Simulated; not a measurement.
**¹⁷O nuclear quadrupole resonance in H2SO4**

Cell: a Materials Project structure (computed, not necessarily an observed phase).

```
H S O
1.0
     4.51225   -2.38665    0.00000
     4.51225    2.38665    0.00000
    -3.17098    0.00000    7.58270
H S O
4 2 8
Direct
  0.60790 0.48369 0.60482
  0.48369 0.60790 0.10482
  0.28096 0.16366 0.91710
  0.16366 0.28096 0.41711
  0.89813 0.08541 0.74709
  0.08541 0.89813 0.24709
  0.72914 0.30340 0.88841
  0.73474 0.24565 0.57819
  0.24565 0.73474 0.07819
  0.30340 0.72914 0.38841
  0.24864 0.04273 0.79734
  0.94309 0.76701 0.68043
  0.76701 0.94309 0.18043
  0.04273 0.24864 0.29734
```

Sites (sets of like atoms) are named by element and the number of their first atom in this list.

Level of theory: DFT, r2SCAN, plane waves and PAW, scalar-relativistic, 500 eV cutoff, Γ-centred 5×5×3 k-points, Fermi–Dirac smearing 0.02 eV.

¹⁷O: I = 5/2, Q = -25.58 mb (year-2017 value). Static lattice, zero field.

(1) Predict the zero-field ¹⁷O lines of each site.

Results:

(1) For I = 5/2 and η = 0 the lines are 3|C_Q|/20 and twice that; η pulls their ratio below 2. At large η the states mix, and weaker lines appear at sums of the main ones; lines under 5 % of the strongest are left out.

| site | atoms | V_zz (10²¹ V/m²) | C_Q (MHz) | η | line frequencies (MHz) |
| --- | --- | --- | --- | --- | --- |
| O7 | 7, 10 | 12.62 | -7.80 | 0.01 | 1.17, 2.34 |
| O8 | 8, 9 | 15.94 | -9.86 | 0.83 | 2.32, 2.68, 5.00 |
| O11 | 11, 14 | 16.14 | -9.98 | 0.96 | 2.58, 2.66, 5.23 |
| O12 | 12, 13 | 12.92 | -7.99 | 0.13 | 1.22, 2.39 |

At O7 and O12 V_zz points along its bond to S (within 2°) in each case.

The largest force is 0.7 eV/Å, so the atoms aren't at the calculated equilibrium and relaxing them would move these values.

The run behind this (14 atoms in its input) needed 54 s on one thread of Arm Neoverse V1. Command: `dft run input.yaml --threads 1 --pin off --max-ram 2560MiB --backend cpu --events-out ev --progress --plain --runs-dir out`. The host was shared, so the time is rough. The program was a development build.
